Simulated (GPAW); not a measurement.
Crystal: Ru.

```xyz
2
Lattice="2.7058 0.0000 0.0000 -1.3529 2.3433 0.0000 0.0000 0.0000 4.2819" Properties=species:S:1:pos:R:3 pbc="T T T"
Ru    1.3529    0.7811    3.2114
Ru    0.0000    1.5622    1.0705
```

* Program: GPAW 26.7.0
* Task: relaxation of cell and atoms
* Functional: rSCAN
* Dispersion: D4
* Potentials or basis: GPAW PAW data sets (gpaw-data 1.2.1)
* Cutoff: 600 eV
* Basis: pw
* k mesh: 8 × 8 × 5
* Occupations: fermi-dirac, width 0.05 eV
* Spin: no spin polarisation

At the start: pressure -5.1 GPa; volume 13.57 Å³/atom.

Q: Where does the relaxation end?

A: Over 3 steps the energy falls by 3.2 meV/atom and the volume is 13.36 Å³/atom (-1.6 %); space group P6_3/mmc (No. 194, to 0.05 Å).

Step by step:
| step | energy change (eV) | largest force (eV/Å) | pressure (GPa) | volume (Å³) |
| --- | --- | --- | --- | --- |
| 1 | 0.0000 | 0.0001 | -5.14 | 27.15 |
| 2 | -0.0055 | 0.0000 | -2.11 | 26.90 |
| 3 | -0.0065 | 0.0000 | 0.07 | 26.72 |

Final structure:
```cif
data_structure
_symmetry_space_group_name_H-M 'P 1'
_symmetry_Int_Tables_number 1
_cell_length_a 2.6933
_cell_length_b 2.6933
_cell_length_c 4.2539
_cell_angle_alpha 90.000
_cell_angle_beta 90.000
_cell_angle_gamma 120.000
_cell_volume 26.72
loop_
_atom_site_label
_atom_site_type_symbol
_atom_site_fract_x
_atom_site_fract_y
_atom_site_fract_z
_atom_site_occupancy
Ru1 Ru 0.66667 0.33333 0.75000 1
Ru2 Ru 0.33333 0.66667 0.25000 1
```

Caveat: the real-space grid changes only in steps as the cell moves; the PAW data sets were made with another functional, which shifts forces and pressure a little; pairwise dispersion overbinds metals, which lowers pressure and volume.

Run time: the rSCAN+D4 cell relaxation behind this (2 atoms in its input) took 2.5 min on one thread of Arm Neoverse V2. The host was shared with other jobs.
